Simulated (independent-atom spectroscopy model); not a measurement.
**Electron backscattering and penetration of FeB**

Material: FeB, density 6.748 g/cm³ (from a cell in the Crystallography Open Database). Monte Carlo simulation with 6000 electron tracks, free-atom Dirac elastic cross sections and the Joy-Luo stopping power; no straggling, secondaries or channelling.

Beam tilt 70° from the normal.

```
beam (keV)  backscatter coefficient  mean exit energy / beam energy  depth holding 99 % of tracks (nm)  median deposition depth (nm)  radius holding 90 % of exits (nm)
        10                     0.54                            0.79                                360                            91                                230
        15                     0.54                            0.80                                710                           180                                470
        50                     0.56                            0.80                               5400                          1400                               3600
```

Run: 1.3 s of CPU time on 1 thread of Intel(R) Xeon(R) Processor @ 2.60GHz (shared host), peak memory 0.87 GiB.
